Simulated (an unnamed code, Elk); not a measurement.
## MgSe at several volumes, all electrons

```xyz
2
Lattice="0.0000 2.7337 2.7337 2.7337 0.0000 2.7337 2.7337 2.7337 0.0000" Properties=species:S:1:pos:R:3 pbc="T T T"
Mg    0.0000    0.0000    0.0000
Se    2.7337    2.7337    2.7337
```

Atom numbers follow the list: Mg1, Se2.

The cell is the one relaxed in the Materials Project (mp-10760), not relaxed further here; entries there can be hypothetical.

Level of theory: Elk 11.2.3 with local patches, DFT, PBE, all-electron APW+lo, Dirac cores, scalar-relativistic bands.

Numerical set-up: a Γ-centred 8×8×8 k mesh, Fermi–Dirac smearing of 0.0136 eV, R·Kmax = 8 on the mean sphere radius, lmax = 10, no spin polarisation; local orbitals for empty d or f shells were added to the species files; the unnamed code's LAPW agrees with Elk's plain run of this crystal within 0.15 eV in the gap (where the two part, Elk's levels and gaps are left out).

Sphere radii are held at Mg 2.20, Se 2.40 bohr in all runs.

```csv
run,gap on the k mesh (eV),sphere charge Mg1 (e),sphere charge Se2 (e)
V/V(cell) = 0.94,1.91,10.465,32.686
V/V(cell) = 0.96,1.87,10.450,32.668
V/V(cell) = 0.98,1.84,10.437,32.652
V/V(cell) = 0.99,1.82,10.430,32.644
V/V(cell) = 1,1.81,10.424,32.637
V/V(cell) = 1.01,1.79,10.418,32.629
V/V(cell) = 1.02,1.77,10.412,32.622
V/V(cell) = 1.04,1.74,10.401,32.608
V/V(cell) = 1.06,1.71,10.390,32.594
```

Wall-clock times with 2 atoms in the input: unnamed code, 7.8 s on one thread (processor not recorded). Some hosts were shared, so the times are rough. The unnamed code was a development build.
